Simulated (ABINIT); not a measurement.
Runs of ABINIT 10.8.3 (patched build) on ZrO2. It takes space group Fm-3m (No. 225, cubic). Conventional cell: a = 5.090 Å, b = 5.090 Å, c = 5.090 Å, α = 90.00°, β = 90.00°, γ = 90.00°. Zr (site symmetry m-3m) has 8 O at 2.20 Å as nearest neighbours. O (site symmetry -43m) is surrounded by 4 Zr at 2.20 Å. Measurements of this composition are mostly on another form, of space group No. 14.

```csv
task,level,potentials or basis,k mesh,cutoff (eV),share of exact exchange,most SCF steps,fine-grid cutoff,mesh quality,gap on the mesh (eV),pressure (GPa)
single point,PBE0,SPMS NC PBE v1.0,3 × 3 × 3,952,0.35,60,-,coarse,7.35,-
band structure,PBEsol,JTH PAW PBE v2.0,9 × 9 × 9,626,-,-,1224.51 eV,not flagged,3.33,-4.3
band structure,r2SCAN,JTH PAW PBE v2.0,9 × 9 × 9,762,-,-,1360.57 eV,not flagged,3.93,(c)
single point,PBE0,SPMS NC PBE v1.0,3 × 3 × 3,952,0.15,60,-,coarse,5.33,-
single point,PBE0,SPMS NC PBE v1.0,3 × 3 × 3,952,0.05,60,-,coarse,(b),-
band structure,LDA,JTH PAW LDA v2.0,9 × 9 × 9,626,-,-,1224.51 eV,not flagged,3.29,-10.1
single point,PBE0,SPMS NC PBE v1.0,3 × 3 × 3,952,0.5,60,-,coarse,(a),-
single point,PBE0,SPMS NC PBE v1.0,3 × 3 × 3,952,0.25,60,-,coarse,6.33,-
```

Alike in all rows: no spin polarisation; cell as given; smearing fermi-dirac 0.05 eV.

**Question.** Estimate the missing entries.

**Answer.** (a) 8.92; (b) 4.36; (c) -1.2.

Caveats: some runs use coarse meshes; exact exchange is summed on a coarse mesh, which widens gaps by tenths of an eV (some runs); the potentials were made for another functional, which shifts forces and pressure (some runs); the PAW data sets were made with another functional, which shifts forces and pressure a little (some runs).

A k mesh can miss the band edges, and the runs leave out spin-orbit coupling on Zr.

Runs at the PBE level aren't shown here.

Wall time of the runs with 3 atoms in the input: LDA band structure, 48 s on one thread; PBEsol band structure, 55 s on one thread; r2SCAN band structure, 4.7 min on one thread; PBE0 single point (5 runs), 3.2 to 8.4 min each on 4 MPI ranks. They ran on Arm Neoverse V1 or Arm Neoverse V2. Launch command of the longest: `mpirun --bind-to none -np 4 abinit run.abi > log 2>&1`. This isn't a like-for-like benchmark. The hosts were shared with other jobs.
